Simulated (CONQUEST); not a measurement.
Runs of CONQUEST 1.3 on AgBr. It takes space group Fm-3m (No. 225, cubic). Conventional cell: a = 5.740 Å, b = 5.740 Å, c = 5.740 Å, α = 90.00°, β = 90.00°, γ = 90.00°. Ag (site symmetry m-3m) is surrounded by 6 Br at 2.87 Å. Br (site symmetry m-3m) is surrounded by 6 Ag at 2.87 Å. 

| task | level | potentials or basis | cell | k mesh | smearing | other keys | mesh quality | gap on the mesh (eV) | pressure (GPa) |
| --- | --- | --- | --- | --- | --- | --- | --- | --- | --- |
| single point | AM05 | PseudoDojo NC LDA, DZP, grid cutoff 120 Ha | edges of the box strained at random at fixed volume | 4 × 4 × 3 | fermi-dirac 0.027 eV | SC.KerkerPreCondition = T | not flagged | 0.90 | 0.4 |
| single point | BP86 | PseudoDojo NC PBE, DZP, multi-site functions of range 5 bohr, grid cutoff 120 Ha | volume scaled by 0.8 | 5 × 5 × 4 | fermi-dirac 0.027 eV | - | not flagged | (a) | 11.2 |
| single point | PBEsol | PseudoDojo NC PBEsol, SZP, multi-site functions of range 6.5 bohr, grid cutoff 200 Ha | volume scaled by 1.25 | 5 × 5 × 3 | fermi-dirac 0.05 eV | SC.MaxPulay = 2; SC.KerkerPreCondition = T; SC.AbsResidual = T | not flagged | 0.92 | (c) |
| single point | B86bPBE | PseudoDojo NC PBE, DZP, multi-site functions of range 8 bohr, grid cutoff 80 Ha | as given | 5 × 5 × 4 | methfessel-paxton of order 1 0.2 eV | - | not flagged | (b) | 4.2 |
| single point | LDA | PseudoDojo NC LDA, DZP, grid cutoff 80 Ha | as given | 5 × 5 × 4 | fermi-dirac 0.05 eV | - | not flagged | 0.69 | -3.0 |

Alike in all rows: no spin polarisation.

Estimate the missing entries.

(a) 2.85; (b) 1.02; (c) -5.9.

Caveats: an odd mesh through Γ misses points on the zone boundary, where band edges often lie; the basis of atomic orbitals isn't converged, which shifts pressures, moduli and gaps; the potentials were made for another functional, which shifts forces and pressure (some runs); multi-site functions contract the basis, which raises the energy a little and makes forces and stress less exact (some runs); the run breaks the cell's symmetry a little (some runs); the atomic basis is small (some runs); the box holds several primitive cells, so bands are folded and the points are those of the box's own zone (some runs).

A k mesh can miss the band edges, and the runs leave out spin-orbit coupling on Ag, Br.

Runs at the PBE level aren't shown here.

Wall-clock times: LDA single point, 13 s; AM05 single point, 15 s; B86bPBE single point, 18 s; BP86 single point, 22 s; PBEsol single point, 27 s. They ran on one thread of AMD EPYC 9R45 (Zen 5). Launch command: `Conquest`. This isn't a like-for-like benchmark. The hosts were shared with other jobs.
